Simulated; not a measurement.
**Ta₂O₅: gradients before and after relaxing the atoms**

Start: a computed structure from the Materials Project (it need not be an observed phase).

Space group Pbam (No. 55); a = 5.9983, b = 10.4070, c = 3.6819 Å.

```
site  Wyckoff  site symmetry       x       y       z
  Ta       4h            ..m  0.2127  0.8617  0.5000
  O5       4g            ..m  0.2865  0.9016  0.0000
  O9       4h            ..m  0.5271  0.7783  0.5000
 O13       2b          ..2/m  0.0000  0.0000  0.5000
```

One atom of each set is listed.

Level of theory: DFT, PBE, plane waves and PAW (field gradients read without the response of the frozen cores, which leaves them typically 4 to 6 % off), scalar-relativistic, 420 eV cutoff, Γ-centred 4×3×7 k-points, Fermi–Dirac smearing 0.02 eV.

The largest force at the start is 0.28 eV/Å. Relaxing the ions at fixed cell moves them by 0.052 Å at most (atom 9, O) and 0.036 Å rms.

| site | moved (Å) | first shell before | first shell after | V_zz before (10²¹ V/m²) | η before |
| --- | --- | --- | --- | --- | --- |
| Ta | 0.025 | 5 O at 1.83–2.08 Å | 5 O at 1.82–2.06 Å | 29.5 | 0.60 |
| O5 | 0.034 | 2 Ta at 1.94 Å, angle 143° | 2 Ta at 1.93 Å, angle 144° | 4.10 | 0.51 |
| O9 | 0.052 | 2 Ta at 1.83–2.08 Å, angle 152° | 2 Ta at 1.82–2.06 Å, angle 154° | 3.52 | 0.76 |
| O13 | 0.000 | 2 Ta at 1.92 Å, angle 180° | 2 Ta at 1.91 Å, angle 180° | 3.92 | 0.76 |

Task: What are V_zz and η after the relaxation?

Result: 

```tsv
site	V_zz after	η after	change of V_zz
Ta	30.7	0.52	+1.21
O5	4.02	0.54	-0.08
O9	3.40	0.78	-0.12
O13	3.78	0.75	-0.14
```

The largest change of V_zz is on Ta, from 29.5 to 30.7. In per cent, |V_zz| changes by +4 on Ta, -4 to -2 on O (all sites that start above 0.5).

Without spin–orbit coupling the gradients at and beside Ta can be off by some per cent, at some sites by more.

Run times: of two timed runs behind this (inputs of 14 atoms), the shorter took 29 s of wall time and the longer 57 s, on one thread of Intel Xeon Platinum 8488C (Sapphire Rapids). Launch command: `dft run input.yaml --threads 1 --pin off --max-ram 3072MiB --backend cpu --events-out ev --progress --plain --runs-dir out`. The hosts were shared, and the program was a development build.
